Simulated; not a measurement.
# VN₂: clamped-ion strain scan

The calculation used an electronic-structure code, DFT PBEsol, scalar-relativistic, plane waves, PAW. Cutoff 420 eV, Γ-centred 16×16×16 k-points, Gaussian smearing of 0.15 eV. No spin polarisation. Energies are free energies at this smearing, counted from the undisturbed cell; pressure is positive in compression.

Reference structure (relaxed at this level; with this scan's settings it stands at 0.1 GPa):

```
V N
1.0
    -2.13032    2.13032    2.45528
     2.13032   -2.13032    2.45528
     2.13032    2.13032   -2.45528
V N
2 4
Direct
  0.25000 0.25000 0.00000
  0.75000 0.75000 0.00000
  0.11426 0.61426 0.72852
  0.61426 0.88574 0.50000
  0.88574 0.38574 0.27148
  0.38574 0.11426 0.50000
```

The cell is strained by ε times the Voigt pattern (0, 0, 0, 0, 1, 0) (xx, yy, zz, yz, xz, xy; engineering shear) with fractional coordinates fixed. The cell is metallic on the mesh throughout.

```tsv
ε	ΔE (meV/atom)	stress summed along the pattern (GPa, tension positive)	pressure (GPa)
-0.0600	19.2	-13.67	1.5
-0.0300	4.8	-6.89	0.4
0.0000	0.0	0.00	0.1
0.0150	1.2	3.45	0.2
0.0450	?	?	0.9
0.0525	14.7	12.00	1.2
```

By symmetry 0.0600 repeats -0.0600, -0.0450 repeats 0.0450, 0.0300 repeats -0.0300, -0.0150 repeats 0.0150 in energy; the slope of the energy along the path changes sign there.

(1) Give the withheld values.

Results:

(1) ΔE (meV/atom) at ε = 0.0450: 10.8; stress summed along the pattern (GPa, tension positive) at ε = 0.0450: 10.31.

Cost: 6 runs of about 2.8 core-minutes in all, on Intel Xeon 6975P-C (Granite Rapids) (shared hosts).